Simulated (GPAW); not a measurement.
Runs of GPAW 26.7.0 on BPO4. Symmetry: I-4, No. 82, tetragonal system. The conventional cell has a = 4.332 Å, b = 4.332 Å, c = 6.640 Å, α = 90.00°, β = 90.00°, γ = 90.00°. Around P (site symmetry -4) lie 4 O at 1.54 Å. O (site symmetry 1) has 1 B at 1.44 Å and 1 P at 1.54 Å as nearest neighbours. B (site symmetry -4) has 4 O at 1.44 Å as nearest neighbours. 

```tsv
task	level	potentials or basis	band path	band points	gap on the mesh (eV)	pressure (GPa)	V0 of scaled cells (Å³/atom)	B0 (GPa)	largest force (eV/Å)
equation of state	PBEsol	PAW data sets generated in the run's folder for this functional, pw	-	-	-	-	10.70	212	-
band structure	r2SCAN	GPAW PAW data sets (gpaw-data 1.2.1), pw	GXYSGZS1NPY1Z,XP	100	8.26	(b)	-	-	1.32
equation of state	LDA	the program's PAW data sets (release 1.2.1) made for this functional, pw	-	-	-	-	(a)	(c)	-
band structure	LDA	the program's PAW data sets (release 1.2.1) made for this functional, pw	GXYSGZS1NPY1Z,XP	100	7.31	(d)	-	-	1.02
band structure	PBEsol	PAW data sets generated in the run's folder for this functional, pw	GXYSGZS1NPY1Z,XP	100	7.43	6.5	-	-	1.08
```

Alike in all rows: no spin polarisation; cell as given; k mesh 6 × 6 × 6; cutoff (eV) 800; smearing fermi-dirac 0.05 eV.

Estimate the missing entries.

(a) 10.45; (b) 3.7; (c) 224; (d) 1.1.

Caveats: the cell was scaled at fixed shape and fractional positions, which overstates the stiffness of a crystal with free parameters, most of all of layers and chains (some runs); forces of over 1 eV/Å show positions far from the minimum, so gaps and moduli don't describe the material at rest (some runs); the PAW data sets were made with another functional, which shifts forces and pressure a little (some runs).

A k mesh can miss the band edges.

Not every run made on this cell is shown here.

Wall times with 6 atoms in the input: LDA band structure, 2.5 min; PBEsol band structure, 2.6 min; LDA equation of state, 5.5 min; PBEsol equation of state, 6 min; r2SCAN band structure, 6.8 min. They ran on one thread of Intel Xeon Platinum 8488C (Sapphire Rapids). The times give a sense of scale, and aren't a controlled comparison. The hosts were shared, so the times are rough.
